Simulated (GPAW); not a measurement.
BaFeO3:

```xyz
5
Lattice="4.0200 0.0000 0.0000 0.0000 4.0200 0.0000 0.0000 0.0000 4.0200" Properties=species:S:1:pos:R:3 pbc="T T T"
Ba    0.0000    0.0000    0.0000
Fe    2.0100    2.0100    2.0100
O     2.0100    0.0000    2.0100
O     0.0000    2.0100    2.0100
O     2.0100    2.0100    0.0000
```

Base run:

| Property | Result |
| --- | --- |
| Program | GPAW 26.7.0 |
| Functional | PBEsol |
| Potentials or basis | PAW data sets generated in the run's folder for this functional |
| Cutoff | 800 eV |
| Basis | pw |
| k mesh | 6 × 6 × 6 |
| Occupations | fermi-dirac, width 0.05 eV |
| Spin | collinear spin, ferromagnetic start |
| Starting moments | [0.0, 3.0, 0.0, 0.0, 0.0] μB |
| Hubbard terms | Fe d U = 6 eV |

Its results: pressure -2.9 GPa; net moment 4.30 μB per cell; site moments Ba -0.00; Fe +4.14; O +0.02 μB.

Task: The run is repeated on the same cell with these changes: hubbard terms from Fe d U = 6 eV to Fe d U = 2 eV. What comes out?

Result: Pressure -8.1 GPa; net moment 4.08 μB per cell; site moments Ba +0.01; Fe +3.57; O +0.09 μB.

Caveats: a cell with one magnetic atom can't hold antiferromagnetic order, which such compounds often take.

Not every run made on this cell is shown here.

Run times: of two timed runs behind this (PBEsol+U band structure; inputs of 5 atoms), the shorter took 3.9 min of wall time and the longer 4.2 min, on one thread of Arm Neoverse V2. The hosts were shared with other jobs.
